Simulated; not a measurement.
**OsRu: competing structures**

Computed with DFT PBE, scalar-relativistic, plane waves, PAW. All cells share a 420 eV cutoff and Γ-centred k meshes spaced at most 0.3 Å⁻¹ (0.19 for metals, 2π included).

All energies are static (0 K, no zero-point motion). Only the structures computed here compete, so a lower one can exist. The k mesh leaves about 4 meV/atom of noise in metals. Spin–orbit coupling is left out. No run is spin-polarised.

```csv
#,started from,space group,atoms,V (Å³/atom),ΔE (meV/atom),gap on mesh (eV)
1,database cell,P-6m2 (No. 187),2,14.0,0,0.00
2,"CrB type, changed",Cmcm (No. 63),4,14.2,194,0.00
3,FeSi (B20) type,P2_13 (No. 198),8,14.6,424,0.00
4,caesium chloride type,Pm-3m (No. 221),2,14.5,757,0.00
```

The lowest structure: Space group P-6m2 (No. 187), hexagonal, a = 2.736 Å, c = 4.324 Å. Ru has 6 Os at 2.68 Å and 6 Ru at 2.74 Å; around Os lie 6 Ru at 2.68 Å and 6 Os at 2.74 Å. Its energy against the elements is -0.01 eV/atom. Energies over the elements count from the lowest elemental structures computed at the same level, with no empirical corrections.

```
Ru Os
1.0
     2.73640    0.00000    0.00000
    -1.36820    2.36979    0.00000
     0.00000    0.00000    4.32354
Ru Os
1 1
Cartesian
  0.0000 1.5799 0.0000
  1.3682 0.7899 2.1618
```

The second: Space group Cmcm (No. 63), orthorhombic, a = 2.703 Å, b = 10.042 Å, c = 4.182 Å. Ru is coordinated by 2 Ru at 2.51 Å, 7 Os at 2.61–2.76 Å and 2 Ru at 2.70 Å; Os has 7 Ru at 2.61–2.76 Å, 2 Os at 2.70 Å and 4 Os at 2.95 Å.

Timing: 9 of the runs behind this (inputs of 2 to 8 atoms) took 5.1 s to 5.8 min of wall time each (median 33 s), on 1 to 4 threads of various Arm Neoverse and Intel Xeon processors (where recorded). Launch command of the longest: `dft run input.yaml --threads 1 --pin off --max-ram 2560MiB --backend cpu --events-out ev --progress --plain --runs-dir out`. Some hosts were shared, so the times are rough. The program was a development build.
